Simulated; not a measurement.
CdO2:

```xyz
3
Lattice="3.4762 0.0000 0.0000 -1.7381 3.0105 0.0000 0.0000 0.0000 4.1481" Properties=species:S:1:pos:R:3 pbc="T T T"
Cd    0.0000    0.0000    0.0000
O     0.0000    2.0070    1.0130
O     1.7381    1.0035    3.1350
```

The cell comes from a database or a generator and needn't be the stable form of this composition.

- Program: an electronic-structure code
- Task: relaxation of cell and atoms
- Functional: revPBE
- Potentials or basis: built-in PAW
- Cutoff: 420 eV (not typed: the program's choice for these potentials)
- k mesh: 9 × 9 × 7
- Occupations: fermi-dirac, width 0.05 eV
- Spin: no spin polarisation

At the start: volume 14.47 Å³/atom.

Question: Where does the relaxation end?

Answer: It ends after 9 steps and the volume is 13.12 Å³/atom (-9.3 %); space group P-3m1 (No. 164, to 0.05 Å).

The path:
| step | energy change (eV) | largest force (eV/Å) | volume (Å³) |
| --- | --- | --- | --- |
| 1 | 0.0000 | 0.0138 | 43.41 |
| 2 | -0.0431 | 0.0505 | 40.50 |
| 3 | -0.0504 | 0.0253 | 38.59 |
| 4 | -0.0510 | 0.0181 | 39.76 |
| 5 | -0.0515 | 0.0064 | 39.66 |
| 6 | -0.0516 | 0.0002 | 39.65 |
| 7 | -0.0445 | 0.0007 | 39.65 |
| 8 | -0.0458 | 0.0006 | 39.37 |
| 9 | -0.0449 | 0.0008 | 39.37 |

Final structure:
```
Cd O
1.0
     3.44628    0.00000    0.00000
    -1.72314    2.98457    0.00000
     0.00000    0.00000    3.82721
Cd O
1 2
Direct
  0.00000 0.00000 0.00000
  0.33333 0.66667 0.26861
  0.66667 0.33333 0.73139
```

Caveat: the plane-wave basis is chosen anew once the cell has moved, so the energies of steps on either side of that aren't comparable; the pressure holds a Pulay correction of +0.6 GPa for the finite cutoff; the PAW data sets come from PBE, with cores solved anew for the run's functional, which leaves a small shift of forces and pressure.

The revPBE cell relaxation behind this (3 atoms in its input) took 13 s (wall time) on 2 threads of Arm Neoverse V2, with a peak memory of 0.37 GiB. Command: `dft run input.yaml --threads 2 --pin off --max-ram 5632MiB --backend cpu --events-out ev --progress --plain --runs-dir out`. The host was shared, so the time is rough. The program was a development build.
